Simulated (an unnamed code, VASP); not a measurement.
## Two plane-wave programs on TiAl2

Contents of INCAR:

```
PREC = Accurate ; ENCUT = 520
EDIFF = 1E-6 ; ISMEAR = 0
SIGMA = 0.1 ; LREAL = F
LASPH = T ; NELM = 100
ALGO = Normal ; ISIF = 2
LWAVE = F ; LCHARG = F
GGA = PE ; NBANDS = 27
```

The input KPOINTS:

```
regular mesh
0
Gamma
  6 6 4
```

POSCAR

```
TiAl2
1.0
    1.9795500000     -6.0472000000      0.0000000000
    1.9795500000      6.0472000000      0.0000000000
    0.0000000000      0.0000000000      4.0315000000
Ti Al
2 4
Direct
    0.6490000000      0.3510000000      0.0000000000
    0.3510000000      0.6490000000      0.0000000000
    0.0000000000      0.0000000000      0.0000000000
    0.8240000000      0.1760000000      0.5000000000
    0.1760000000      0.8240000000      0.5000000000
    0.5000000000      0.5000000000      0.5000000000
```

Input for the unnamed code:

```yaml
crystal:
  lattice:
    - [1.97955, -6.0472, 0.0]
    - [1.97955, 6.0472, 0.0]
    - [0.0, 0.0, 4.0315]
  atoms:
    - { symbol: Ti, position: [0.649, 0.351, 0.0] }
    - { symbol: Ti, position: [0.351, 0.649, 0.0] }
    - { symbol: Al, position: [0.0, 0.0, 0.0] }
    - { symbol: Al, position: [0.824, 0.176, 0.5] }
    - { symbol: Al, position: [0.176, 0.824, 0.5] }
    - { symbol: Al, position: [0.5, 0.5, 0.5] }
basis:
  ecutwfc: 420
kpoints:
  mp_grid: { grid: [6, 6, 4] }
hamiltonian:
  xc: pbe
scf:
  occupations: { method: gaussian, width: 0.1 }
output:
  forces: true
  stress: true
  eigenvalues: true
```

Alike in both runs: task single point; functional PBE; k mesh 6 × 6 × 4; occupations gaussian, width 0.1 eV; no spin polarisation.

|  | VASP | unnamed code |
| --- | --- | --- |
| version | VASP 6.6.1 | unnamed code |
| potentials or method | VASP PAW PBE potentials, release 64 (Ti_sv, Al) | scalar-relativistic, plane waves, PAW |
| plane-wave cutoff (eV) | 520 | 420 |
| valence electrons in the cell | 36 | 36 |

|  | VASP | unnamed code | unnamed code less VASP |
| --- | --- | --- | --- |
| gap on the k mesh at the Fermi level (eV) | none | none | - |
| pressure (GPa) | 0.0 | 0.0 | +0.02 |
| largest component of the traceless stress (GPa) | 1.54 | 1.54 | +0.004 |
| rms of the force components (eV/Å) | 0.329 | 0.329 | -0.0005 |

Atom by atom the forces differ by 0.001 eV/Å (rms over components). A gap of «none» marks a metal or a gap that the smearing closes. The functional is the same, so the differences come from potentials, cutoffs and numerics.

Caveats: the k mesh is coarse (spacing up to 0.39 Å⁻¹), so the values aren't converged.

How long it took:

- unnamed code: 3 s of wall time on 2 threads of an Arm Neoverse V1, started by `dft run input.yaml --threads 2 --pin off --max-ram 5120MiB --backend cpu --events-out ev --progress --plain --runs-dir out`.

Each run was timed once on a shared host, so it is rough. A run may also have computed things that aren't shown. The unnamed code was a development build.
